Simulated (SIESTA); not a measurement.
Wanted: an ASE script for a SIESTA 5.4.2 run.

```
Task                : density of states
Functional          : PBE
Potentials or basis : PseudoDojo 0.4 standard (PBE files)
Basis               : DZP (energy shift 0.003 Ry; two zetas on semicore shells)
Grid cutoff         : 800 Ry
Energy shift        : 0.003 Ry
k mesh              : 7 × 7 × 1
Occupations         : fermi-dirac, width 0.05 eV
Spin                : no spin polarisation
dipole correction   : yes
broadening (eV)     : 0.05 eV
window from (eV)    : -10 eV
window to (eV)      : 15 eV
energy points       : 301
k mesh for the DOS  : 11 × 11 × 1
```

The structure of TiSeS lies in TiSeS.cif:

```cif
data_TiSeS
_cell_length_a 3.48826798
_cell_length_b 3.48826798
_cell_length_c 24.10220286
_cell_angle_alpha 90.00000000
_cell_angle_beta 90.00000000
_cell_angle_gamma 119.99999997
_space_group_name_H-M_alt 'P1'
_space_group_name_Hall 'P 1'
_space_group_IT_number 1
loop_
_space_group_symop_operation_xyz
'x,y,z'
loop_
_atom_site_label
_atom_site_type_symbol
_atom_site_symmetry_multiplicity
_atom_site_Wyckoff_symbol
_atom_site_fract_x
_atom_site_fract_y
_atom_site_fract_z
_atom_site_occupancy
S1 S 1 a 0.0000000000 0.0000000000 0.3111750000 1
Ti1 Ti 1 a 0.3333330000 0.6666670000 0.3663610000 1
Se1 Se 1 a 0.6666670000 0.3333330000 0.4323380000 1
S2 S 1 a 0.0000000000 0.0000000000 0.5663960000 1
Ti2 Ti 1 a 0.3333340000 0.6666660000 0.6219490000 1
Se2 Se 1 a 0.6666660000 0.3333340000 0.6909760000 1
```

The cell isn't the ideal one: relaxed by the run before.

One way to write it, as run:

run.py

```python
from ase.io import read
from ase.calculators.siesta import Siesta
from ase.units import Ry, GPa

atoms = read("TiSeS.cif")

fdf = {
    'SCFMustConverge': False,
    'OccupationFunction': 'FD',
    'ElectronicTemperature': '0.05 eV',
    'Slab.DipoleCorrection': 'vacuum',
    'MaxSCFIterations': '120',
    'SCF.Mixer.Method': 'Pulay',
    'SCF.Mixer.Weight': '0.25',
    'SCF.Mixer.History': '8',
    'SCF.DM.Tolerance': '5.0e-05',
    'SCF.H.Tolerance': '1.0e-03 eV',
    'WriteForces': 'true',
    'Charge.Mulliken': 'end',
    'ProjectedDensityOfStates': ['EF -10.0 15.0 0.05 301 eV'],
    'PDOS.kgrid.MonkhorstPack': [' 11   0   0  0.0', '  0  11   0  0.0', '  0   0   1  0.0'],
    'PAO.Basis': ['Ti.2 5', 'n=3 0 2', '  3.144 0.000', 'n=4 0 2', '  8.756 0.000', 'n=3 1 2', '  3.568 0.000', 'n=4 1 1', '  8.756', 'n=3 2 2', '  6.267 0.000', 'Se.3 4', 'n=4 0 2', '  5.139 0.000', 'n=4 1 2', '  6.735 0.000', 'n=3 2 2', '  2.657 0.000', 'n=4 2 1', '  6.735'],
}
calc = Siesta(
    label="TiSeS",
    command="siesta < PREFIX.fdf > PREFIX.out",
    pseudo_path="pseudos",
    pseudo_qualifier="",
    xc=('GGA', 'PBE'),
    basis_set="DZP",
    mesh_cutoff=800 * Ry,
    energy_shift=0.003 * Ry,
    kpts=[7, 7, 1],
    spin="non-polarized",
    fdf_arguments=fdf,
)
atoms.calc = calc

print(f"energy = {atoms.get_potential_energy():.6f} eV")
free = atoms.get_potential_energy(force_consistent=True)
print(f"free energy = {free:.6f} eV")
print("forces (eV/A):")
print(atoms.get_forces(apply_constraint=False).round(6))
print("stress (GPa, Voigt order, tension positive):", (atoms.get_stress() / GPa).round(4))
```

Potentials or basis: PseudoDojo 0.4 standard (PBE files), DZP (energy shift 0.003 Ry; two zetas on semicore shells).

Command:

```console
$ python run.py
```

It gave:

```
Largest force          : 0.687 eV/Å
Band gap on the k mesh : none (metal or under the smearing width)
```

Caveat: the basis of atomic orbitals isn't converged, which shifts pressures, moduli and gaps.

It took 100 s on 1 thread of Arm Neoverse V2, on a shared host, peak memory 0.6 GiB.
